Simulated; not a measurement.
# Cu3SbS4: a single point and what it writes

The system is Cu3SbS4, a database entry, slightly rescaled. Wanted, at the geometry given: gap or metal, charges, bonding, and the stress on the cell.

Program: an electronic-structure code. Level of theory: DFT, r2SCAN, collinear spin, plane waves, PAW. These are calculated values, not measurements.

## 1. The cell

It takes space group I-42m (No. 121, tetragonal). Conventional cell: a = 5.400 Å, b = 5.400 Å, c = 10.781 Å, α = 90.00°, β = 90.00°, γ = 90.00°. S (site symmetry m) is surrounded by 3 Cu at 2.31 to 2.34 Å and 1 Sb at 2.39 Å. Sb (site symmetry -42m) is surrounded by 4 S at 2.39 Å. Cu (site symmetry -4) is surrounded by 4 S at 2.31 Å. Cu (site symmetry -42m) is surrounded by 4 S at 2.34 Å.

In its conventional cell, by symmetry (the run takes the cell typed in the input):

```cif
data_structure
_symmetry_space_group_name_H-M 'I-42m'
_symmetry_Int_Tables_number 121
_cell_length_a 5.3998
_cell_length_b 5.3998
_cell_length_c 10.7808
_cell_angle_alpha 90.000
_cell_angle_beta 90.000
_cell_angle_gamma 90.000
_cell_volume 314.35
loop_
_atom_site_label
_atom_site_type_symbol
_atom_site_symmetry_multiplicity
_atom_site_Wyckoff_symbol
_atom_site_fract_x
_atom_site_fract_y
_atom_site_fract_z
_atom_site_occupancy
S1 S 8 i 0.24577 0.24577 0.37108 1
Sb1 Sb 2 a 0.00000 0.00000 0.00000 1
Cu1 Cu 4 d 0.50000 0.00000 0.25000 1
Cu2 Cu 2 b 0.50000 0.50000 0.00000 1
```

The run starts from a saved solution of this cell (checkpoint.read), perhaps found on another mesh. Its moments: no atom with a moment over 0.3 μB. It was the lowest of 2 states met in 6 starts.

## 2. The run

The input, input.yaml:

```yaml
crystal:
  lattice:
    - [-2.69992217, 2.69992217, 5.39037901]
    - [2.69992217, -2.69992217, 5.39037901]
    - [2.69992217, 2.69992217, -5.39037901]
  atoms:
    - { symbol: S, position: [0.61685, 0.61685, 0.49154] }
    - { symbol: S, position: [0.38315, 0.87469, 0.0] }
    - { symbol: S, position: [0.12531, 0.12531, 0.50846] }
    - { symbol: S, position: [0.87469, 0.38315, 0.0] }
    - { symbol: Sb, position: [0.0, 0.0, 0.0] }
    - { symbol: Cu, position: [0.25, 0.75, 0.5] }
    - { symbol: Cu, position: [0.75, 0.25, 0.5] }
    - { symbol: Cu, position: [0.5, 0.5, 0.0] }
  symmetry: { detect: false, time_reversal: true }
kpoints:
  mp_grid: { grid: [5, 5, 5], shift: [0, 0, 0] }
  band_path:
    path:
      - [0.0, 0.0, 0.0]
      - [0.0, 0.0, 0.5]
      - [0.25, 0.25, 0.25]
      - [0.0, 0.5, 0.0]
      - [0.0, 0.0, 0.0]
      - [0.5, 0.5, -0.5]
      - [0.31271969, 0.68728031, -0.31271969]
      - [-0.31271969, 0.31271969, 0.31271969]
      - [0.0, 0.0, 0.0]
      - [0.0, 0.0, 0.5]
      - [-0.12543938, 0.12543938, 0.5]
    npoints: 6
magnetization:
  spin_polarized: true
scf:
  occupations: { method: tetrahedron }
  lower_state_search: "off"
  max_iter: 200
hamiltonian:
  pseudopotentials: { kind: paw }
  xc: r2scan
basis:
  ecutwfc: 500
  fft_grid_basis: typed
output:
  forces: true
  stress: true
  eigenvalues: true
  bader: true
  populations: true
  elf: true
  write_potential: true
  volumetric_format: npy
  dos:
    e_range: [-12, 8]
    de: 0.05
    projected: { site_lists: { Cu: [Cu], S: [S], Sb: [Sb] } }
checkpoint:
  read: saved_state
```

What it wrote:

```text
Warning: output.forces, output.stress, relax.cell or npt_langevin: where a Kohn–Sham band that disperses or a degenerate level is filled in part under the method tetrahedron, the forces or the stress that this run publishes need not agree with its energy (scf.occupations.method in the input reference, under Limitations); prefer a smearing scheme for the forces or the stress
Warning: RAYON_NUM_THREADS=1 ignored (pool sized by the plan → 1); use --threads N
band count auto-derived: 59 (N_el = 96.0; filled up to band 48; 58 by the electrons, moments and atoms)
Engine: dft, aarch64-unknown-linux-gnu
Pseudopotentials: kind: paw
Pseudopotential: S, paw, valence charge 6, recommended cutoff 500 eV (meta_gga), S.paw
Pseudopotential: Sb, paw, valence charge 15, recommended cutoff 500 eV (meta_gga), Sb.paw
Pseudopotential: Cu, paw, valence charge 19, recommended cutoff 500 eV (meta_gga), Cu.paw
Functional definition: r2SCAN
  parameter k0 = 0.174
  parameter k1 = 0.065
  parameter a1 = 4.9479
  exchange = r2scan_x(k0 = k0, k1 = k1, a1 = a1)
  correlation = r2scan_c
Crystal: 8 atoms, lattice volume = 157.174 Å³
Basis set: ecut = 500 eV, 3931 PW (Γ), exchange–correlation on 200×200×200 points (64 copies of the dense FFT grid, shifted against one another)
Bands: 59, of which v1, the nominal top of the filled ones, is band 48 counted from 1 (47 counted from 0)
Symmetry: 1 space group operations
k-points: 63 of 125 (time reversal used)
Non-local potential: S, projectors of the file, l = 0: 2, l = 1: 2, l = 2: 2
Non-local potential: Sb, projectors of the file, l = 0: 2, l = 1: 2, l = 2: 2, l = 3: 2
Non-local potential: Cu, projectors of the file, l = 0: 3, l = 1: 2, l = 2: 3, l = 3: 1
PAW form: soft (Blöchl's): semilocal exchange-correlation on the pseudo side does not see the compensation charge
PAW frozen core: S, regenerated for the run's functional (the file was generated under x = pbe(κ = 0.804, μ = 0.2195149727645171), c = pbe(β = 0.06672455060314922))
PAW frozen core: Sb, regenerated for the run's functional (the file was generated under x = pbe(κ = 0.804, μ = 0.2195149727645171), c = pbe(β = 0.06672455060314922))
PAW frozen core: Cu, regenerated for the run's functional (the file was generated under x = pbe(κ = 0.804, μ = 0.2195149727645171), c = pbe(β = 0.06672455060314922))
PAW one-centre angular grid: S, 302 points (default); XC on 160 Gauss nodes
PAW one-centre angular grid: Sb, 590 points (default); XC on 160 Gauss nodes
PAW one-centre angular grid: Cu, 590 points (default); XC on 160 Gauss nodes
Initial density: read from a saved state, or passed on in memory by an earlier SCF of this step, an earlier step, the calling program or the single point that the run made first
Initial wavefunctions: pseudopotential atomic-orbital guess
Functional: x = r2scan, c = r2scan; τ floored in thin density (d = 2e-4 eV/Å³)
iter 1 solved again at ethr=2.34e-6 eV; its pass at ethr=3.10e-3 eV (dr2=2.24e-3 eV) is discarded
SCF iter   1: F=—  HF=-30018.468437 eV  |F-HF|=—  |Δ(HF+E_count)|=         —  Δρ=1.85e-3 (↑1.85e-3 ↓1.85e-3)  dr2=2.21e-3  dr2_τ=2.01e-4  dr2_m=0.00e0  M=0.000 μB ∫|m|=0.000 μB  β_m=0.30  ethr=2.34e-6  ⟨swp⟩=5.0  Hψ=25279  notcnv=0
preconditioner: auto → Resta (q_TF=auto, 2.513 Å⁻¹)  ε∞=7.5  [insulator: Δε(μ)=0.040 eV  Ē_g=9.166 eV  n_scr=36 (ndim 8)  ℏωp=23.3 eV  f_vac=0.049  ε∞_Penn≈7.5]
spin=Collinear: Resta preconditioning applied to the charge; magnetization (m = ρ↑ − ρ↓) channel mixes plain (no charge-response kernel on spin).
SCF iter   2: F=—  HF=-30018.509753 eV  |F-HF|=—  |Δ(HF+E_count)|=   4.13e-2  Δρ=1.35e-3 (↑1.35e-3 ↓1.35e-3)  dr2=9.51e-4  dr2_τ=2.36e-4  dr2_m=0.00e0  M=0.000 μB ∫|m|=0.000 μB  β_m=0.47  ethr=2.30e-6  ⟨swp⟩=3.0  Hψ=7875  notcnv=0
SCF iter   3: F=—  HF=-30018.517747 eV  |F-HF|=—  |Δ(HF+E_count)|=   7.99e-3  Δρ=6.80e-4 (↑6.80e-4 ↓6.80e-4)  dr2=4.80e-4  dr2_τ=6.45e-5  dr2_m=0.00e0  M=0.000 μB ∫|m|=0.000 μB  β_m=0.54  ethr=9.91e-7  ⟨swp⟩=2.1  Hψ=7431  notcnv=0
SCF iter   4: F=—  HF=-30018.519707 eV  |F-HF|=—  |Δ(HF+E_count)|=   1.96e-3  Δρ=6.07e-5 (↑6.07e-5 ↓6.07e-5)  dr2=2.14e-5  dr2_τ=2.92e-7  dr2_m=0.00e0  M=0.000 μB ∫|m|=0.000 μB  β_m=0.74  ethr=5.00e-7  ⟨swp⟩=2.3  Hψ=7473  notcnv=0
SCF iter   5: F=—  HF=-30018.519690 eV  |F-HF|=—  |Δ(HF+E_count)|=   1.71e-5  Δρ=5.80e-5 (↑5.80e-5 ↓5.80e-5)  dr2=1.50e-5  dr2_τ=1.27e-7  dr2_m=0.00e0  M=0.000 μB ∫|m|=0.000 μB  β_m=0.70  ethr=2.23e-8  ⟨swp⟩=3.1  Hψ=6490  notcnv=0
SCF iter   6: F=—  HF=-30018.519692 eV  |F-HF|=—  |Δ(HF+E_count)|=   1.77e-6  Δρ=5.46e-5 (↑5.46e-5 ↓5.46e-5)  dr2=1.28e-5  dr2_τ=8.68e-8  dr2_m=0.00e0  M=0.000 μB ∫|m|=0.000 μB  β_m=0.55  ethr=1.56e-8  ⟨swp⟩=2.7  Hψ=7381  notcnv=0
SCF iter   7: F=—  HF=-30018.519692 eV  |F-HF|=—  |Δ(HF+E_count)|=   8.51e-9  Δρ=2.13e-5 (↑2.13e-5 ↓2.13e-5)  dr2=2.03e-6  dr2_τ=9.96e-9  dr2_m=0.00e0  M=0.000 μB ∫|m|=0.000 μB  β_m=0.76  ethr=1.33e-8  ⟨swp⟩=2.0  Hψ=5252  notcnv=0
SCF iter   8: F=—  HF=-30018.519692 eV  |F-HF|=—  |Δ(HF+E_count)|=   3.16e-8  Δρ=5.05e-6 (↑5.05e-6 ↓5.05e-6)  dr2=1.13e-7  dr2_τ=5.12e-10  dr2_m=0.00e0  M=0.000 μB ∫|m|=0.000 μB  β_m=0.88  ethr=2.12e-9  ⟨swp⟩=2.1  Hψ=5324  notcnv=0
SCF iter   9: F=-30018.519692 eV  HF=-30018.519692 eV  |F-HF|=3.21e-9  |Δ(HF+E_count)|=   6.06e-9  Δρ=1.24e-6 (↑1.24e-6 ↓1.24e-6)  dr2=7.11e-9  dr2_τ=8.03e-11  dr2_m=0.00e0  M=0.000 μB ∫|m|=0.000 μB  ethr=1.04e-10  ⟨swp⟩=8.0  Hψ=20365  notcnv=0
SCF 1 converged in 9 iterations: F = -30018.519692 eV  dr2 = 7.11e-9
NSCF: frozen V_eff on 61 k-points
this state was not tested for a lower state beside it, because cold or Methfessel-Paxton smearing, or corrected tetrahedra, fill the levels in a way that the test cannot read (fill_not_monotonic; see scf.lower_state_search)
SCF converged after 9 iterations
Magnetization: 0.0000 μB (48.0000 up, 48.0000 down)
Absolute magnetization: 0.0000 μB (∫|ρ↑−ρ↓|)
Spin contamination: 0.0000 ħ² per cell (⟨S²⟩ above its minimum at these occupations)
Per-site moments (μB) at R_I (Å): [(0.0, 0.9540912452276956), (0.0, 0.9540912452276955), (0.0, 0.9540912452276955), (0.0, 0.9540912452276955), (0.0, 0.9849054784708877), (0.0, 0.9540912452276955), (0.0, 0.9540912452276955), (0.0, 0.9633611802603522)]
Free energy (F): -30018.519692 eV
Harris-Foulkes:  -30018.519692 eV  (|F-HF|=3.21e-9)
Internal energy: -30018.519692 eV  (E = F + TS)
E sigma→0 (E₀):  -30018.519692 eV
Fermi energy:    8.566635 eV
--- Per-component energies (eV) ---
  E_band       = -1768.737178
  E_kinetic    = 1531.427035
  E_local      = -19134.284338  (includes V_loc(G=0)·N_el)
  E_nonlocal   = 1691.096087
  E_hartree    = 8492.367494
  E_xc         = -740.758220
  E_vxc        = -847.015879  (∫ρ·V_xc dr)
  E_paw        = -12098.782929  (= ΣΔE_a)
  E_vpaw       = -2045.154768  (= ΣTr[D̂ρ^β])
  E_aug_tail   = 0.000453  (compensation charges beyond the density's cutoff)
  E_vtau       = 50.469393  (kinetic-family band-sum trace: ∫τ·v_τ [+ j·A + Jᵃ·Aᵃ] dr)
  E_ewald      = -9758.748920
  E_core_change = -0.836354  (= ΣΔE_core)
  E_smearing   = -0.000000  (= −TS)
  E_closure    = 0.000000  (closes the sum)
  Σ components = -30018.519692   (vs F -30018.519692, Δ=0.00e0)
--- Forces (eV/Å), atoms counted from 1 ---
  atom   1  S     -0.33415819    -0.33415986    -0.31076607
  atom   2  S     -0.33416048     0.33415497     0.31076507
  atom   3  S      0.33415447     0.33415796    -0.31076483
  atom   4  S      0.33415748    -0.33415749     0.31076571
  atom   5  Sb    -0.00000129    -0.00000165    -0.00000204
  atom   6  Cu     0.00000055    -0.00000025    -0.00000069
  atom   7  Cu    -0.00000009     0.00000081    -0.00000057
  atom   8  Cu    -0.00000056    -0.00000041    -0.00000082
  max |Σ_I F_I| component: 8.11e-6 eV/Å
--- Stress (GPa, compression-positive) ---
       -0.528374       0.000002      -0.000001
        0.000002      -0.528375      -0.000001
       -0.000001      -0.000001      -0.430867
  P = ⅓ Tr σ = -0.4959 GPa (-4.959 kbar)
--- Band table (eV; the first three rows and the last of 126) ---
  k-point 0 ↑: bands = ["-107.1206", "-107.1206", "-107.0971", "-63.0288", "-62.9932", "-62.9932", "-62.9929", "-62.9929", "-62.9254", "-62.9254", "-62.9079", "-62.9079", "-22.9044", "-22.9044", "-22.9005", "-22.8517", "-22.8478", "-7.3906", "-5.4471", "-5.4297", "-5.4297", "-1.5126", "2.3188", "2.7851", "2.9812", "2.9812", "3.1628", "3.6244", "4.3661", "4.3862", "4.3862", "4.4783", "4.4783", "6.1222", "6.1882", "6.3087", "6.3932", "6.3932", "6.4195", "6.4481", "6.5661", "6.8741", "6.8741", "6.8762", "7.0964", "8.5488", "8.5666", "8.5666", "8.6040", "10.2638", "11.6595", "11.6595", "11.9039", "13.3363", "13.5166", "13.9946", "13.9946", "15.1695", "15.6800"]
  k-point 1 ↑: bands = ["-107.1206", "-107.1206", "-107.0971", "-63.0288", "-62.9932", "-62.9931", "-62.9930", "-62.9929", "-62.9254", "-62.9254", "-62.9079", "-62.9079", "-22.9045", "-22.9044", "-22.9005", "-22.8516", "-22.8477", "-7.2038", "-5.6377", "-5.5314", "-5.4527", "-1.3519", "2.2466", "2.3121", "2.6849", "3.1941", "3.7037", "3.9476", "3.9871", "4.2879", "4.4074", "4.4288", "4.4637", "6.1844", "6.2651", "6.2939", "6.4112", "6.4255", "6.4459", "6.4615", "6.7591", "6.7719", "7.0246", "7.0648", "7.4467", "7.5313", "8.0232", "8.4642", "9.2697", "11.0637", "11.5718", "11.6200", "12.5099", "13.5686", "13.8779", "14.1018", "14.4042", "14.5164", "15.6663"]
  k-point 2 ↑: bands = ["-107.1206", "-107.1206", "-107.0971", "-63.0288", "-62.9932", "-62.9932", "-62.9929", "-62.9929", "-62.9254", "-62.9254", "-62.9079", "-62.9079", "-22.9045", "-22.9045", "-22.9006", "-22.8516", "-22.8476", "-6.8562", "-5.8159", "-5.6859", "-5.5964", "-1.2791", "1.7946", "1.9699", "2.6660", "3.2009", "3.9197", "4.1325", "4.2609", "4.3601", "4.4210", "4.4639", "4.5043", "6.2877", "6.3118", "6.3375", "6.4032", "6.4290", "6.4476", "6.4724", "6.8159", "6.9727", "7.0401", "7.2729", "7.5894", "7.7829", "7.9663", "8.2075", "8.9930", "11.1569", "11.2517", "12.0058", "13.3082", "13.4222", "13.8431", "14.4828", "14.6380", "14.8749", "15.0088"]
  k-point 62 ↓: bands = ["-107.1206", "-107.1206", "-107.0971", "-63.0288", "-62.9932", "-62.9931", "-62.9930", "-62.9929", "-62.9254", "-62.9254", "-62.9079", "-62.9079", "-22.9045", "-22.9044", "-22.9006", "-22.8516", "-22.8476", "-6.9808", "-5.8287", "-5.6359", "-5.5010", "-1.2166", "2.0595", "2.2712", "2.5676", "3.3766", "3.7201", "3.8549", "4.1024", "4.2964", "4.4032", "4.4397", "4.4848", "6.2618", "6.2825", "6.3490", "6.3763", "6.4076", "6.4514", "6.5029", "6.8271", "6.8776", "7.0527", "7.2097", "7.4360", "7.6250", "7.7941", "8.0586", "9.4181", "11.3371", "11.4848", "11.7172", "13.1489", "13.5914", "13.9885", "14.3743", "14.7269", "14.8868", "15.4162"]
--- Löwdin populations: 8 sites ---
  site symbol       q [e]    m [muB]
     0      S      6.5731     0.0000
     1      S      6.5731     0.0000
     2      S      6.5731     0.0000
     3      S      6.5731     0.0000
     4     Sb     13.8893     0.0000
     5     Cu     18.3717     0.0000
     6     Cu     18.3717     0.0000
     7     Cu     18.3767     0.0000
  spilling = 0.007273 (of n_electrons = 96.000000)
--- Bader charges: 8 sites ---
  site symbol  charge [e]  shift [e]    m [muB]
     0      S     -0.7993     0.0001     0.0000
     1      S     -0.7993     0.0001     0.0000
     2      S     -0.7993     0.0001     0.0000
     3      S     -0.7993     0.0001     0.0000
     4     Sb      1.5321     0.0021     0.0000
     5     Cu      0.5529     0.0007     0.0000
     6     Cu      0.5529     0.0007     0.0000
     7     Cu      0.5593     0.0002     0.0000
  estimated error of the sums over rays = 2.7e-4 e
```

It took 4.3 min on 1 thread of an Arm CPU, shared host; peak memory 1.7 GiB.

## 3. Forces and stress

The largest forces, with each atom's nearest neighbour:

```csv
atom,force (eV/Å),nearest,distance (Å),direction
S1,0.566,Cu6,2.31,(others are as near)
S4,0.566,Cu7,2.31,(others are as near)
S2,0.566,Cu6,2.31,(others are as near)
S3,0.566,Cu6,2.31,(others are as near)
```

Diagonalising the stress gives -0.53, -0.53, -0.43 GPa, so P = -0.50 GPa (positive in compression).

## 4. Bands along the path

From bands.tsv, levels at the corners of the path, in eV from the valence-band top on the mesh:

```csv
point,band 46,band 47,band 48,band 49,band 50
Γ,-0.02,0.00,0.00,0.04,1.70
X,-0.68,-0.42,-0.42,0.18,2.48
P,-0.79,-0.69,-0.41,0.42,2.43
N,-1.12,-0.94,-0.63,1.15,2.63
Γ,-0.02,0.00,0.00,0.04,1.70
M,-1.14,-0.93,-0.93,1.03,1.82
S,-1.32,-0.80,-0.48,1.08,2.15
S0,-1.32,-0.80,-0.48,1.08,2.15
Γ,-0.02,0.00,0.00,0.04,1.70
X,-0.68,-0.42,-0.42,0.18,2.48
R,-0.83,-0.60,-0.55,0.44,2.54
```

The same bands between the corners:

```
distance (1/Å)  band 48  band 49
          0.00     0.00     0.04
          0.27    -0.07     0.66
          0.55    -0.28     0.62
          0.82    -0.42     0.18
          0.92    -0.42     0.24
          1.02    -0.42     0.36
          1.11    -0.41     0.42
          1.31    -0.51     0.59
          1.50    -0.71     0.95
          1.70    -0.63     1.15
          1.91    -0.37     1.02
          2.13    -0.11     0.65
          2.35     0.00     0.04
          2.54    -0.21     0.65
          2.74    -0.65     0.99
          2.93    -0.93     1.03
          3.07    -0.77     1.05
          3.22    -0.57     1.07
          3.37    -0.48     1.08
          3.58    -0.52     1.12
          3.80    -0.52     1.12
          4.02    -0.48     1.08
          4.26    -0.61     1.10
          4.50    -0.28     0.78
          4.74     0.00     0.04
          5.02    -0.07     0.66
          5.29    -0.28     0.62
          5.57    -0.42     0.18
          5.64    -0.44     0.21
          5.71    -0.49     0.31
          5.77    -0.55     0.44
```

## 5. Total and projected density of states

Counts of states in windows (eV from the Fermi level; tetrahedra), total and projected:

```csv
from,to,total,Cu d,S p,Sb p
-7.0,-6.0,3.73,0.19,2.40,0.72
-6.0,-5.0,5.17,0.47,3.45,0.61
-5.0,-4.0,13.12,3.91,8.61,0.16
-4.0,-3.0,0.00,0.00,0.00,0.00
-3.0,-2.0,13.51,12.77,0.29,0.12
-2.0,-1.0,11.28,8.87,1.69,0.17
-1.0,0.0,5.20,2.95,1.94,0.07
0.0,1.0,1.64,0.19,0.92,0.02
1.0,2.0,0.42,0.05,0.22,0.03
2.0,3.0,4.47,0.14,1.03,2.04
3.0,4.0,1.66,0.04,0.45,0.69
```

On the mesh the valence top lies at 0.00 eV and the conduction bottom at 0.04 eV on this scale.

## 6. How the electrons are shared

Gathered by element (positive charge: electrons given up): Löwdin charges also hold the electrons that the projection spills.

```csv
element,atoms,Bader charge (e),Bader volume (Å³),Löwdin charge (e)
S,4,-0.80,23.9,-0.57
Sb,1,+1.53,19.3,+1.11
Cu,3,+0.55 to +0.56,13.9 to 14.2,+0.62 to +0.63
```

The Löwdin projection spills 0.7 % of the electrons and depends on the orbitals chosen; where it disagrees with Bader's partition, neither is an observable.

## 7. Real-space fields

Maps in the plane spanned by a and b at height 0.000 along c (axes of the input's cell), one cell: a runs left to right (20 points from zero), b bottom to top (20 points), 71° apart. Inside the augmentation spheres the fields are the smooth ones.

Valence density. Ten steps from '0' (0.02 e/Å³) to '9' (70.70 e/Å³), finer at the low end (step k begins (100^(k/10) - 1)/99 of the way up):
```
65311111210000000014
33211110011000000001
11100111011000000000
00000012221000000000
00000001111000000000
00000000110000000000
00000000010000000000
00000000233100000000
00000000377410000000
00000000379730011110
00000000147731112111
10000000013320112002
10000000000000012101
10000000000000001111
10000000000000000111
10000000000000000011
10000000000000000011
31000000000000000123
64100000000000000135
76311111100000000136
```

ELF. Ten even steps from '0' (0.00) to '9' (0.93):
```
00137875798410002330
21237850068620001233
33336871037730000123
33334788778730000012
11112579998730000000
00000246666520000000
00000111111110000000
00000111122111233321
20000011257311577764
62000011279721688788
85100011137521697369
97300001112211697007
88400000111111698105
87410000011111478757
76300000000011257888
65200000000000024677
33310010000000013333
13332344310000013321
00335678752000013310
00136788986200013320
```

Atoms within 0.2 Å of the plane, in fractions of a and b: S at (0.38, 0.87), S at (0.87, 0.38), Sb at (0.00, 0.00), Cu at (0.50, 0.50).

Along short contacts, where the density is least:

```csv
contact,length (Å),minimum at (fraction),density (e/Å³),ELF
S1–Cu6,2.313,0.55,0.484,0.21
S1–Sb5,2.388,0.53,0.645,0.56
```

## 8. Summary of results

| quantity | value |
| --- | --- |
| largest force | 0.566 eV/Å on S |
| pressure | -0.5 GPa |
| formation energy (elements from separate runs) | -0.30 eV/atom |
| gap (mesh and path) | 0.04 eV, direct |
| Bader charges | S -0.80, Sb +1.53, Cu +0.55 to +0.56 e |
| moments | none |

In words: There is a gap of 0.04 eV, direct at the points sampled; within 0.7 eV of the edges the states project mainly on Cu d (55 %) and S p (40 %) below and S p (55 %) and Sb s (23 %) above. A semilocal functional usually gives too small a gap. The atoms are not at rest: the largest force, 0.57 eV/Å, acts on S. By Bader's partition Sb gives up most (+1.53 e) and S takes most (-0.80 e). Set against separate runs on the elements (alpha-S8 (Fddd), Sb A7 rhombohedral, Cu fcc), it forms at -0.30 eV per atom, so it is bound against them, though other compounds may compete.

Caveats: empty levels are not fully converged; an input typed no starting moments; forces and stress under tetrahedra may miss the slope of the energy.
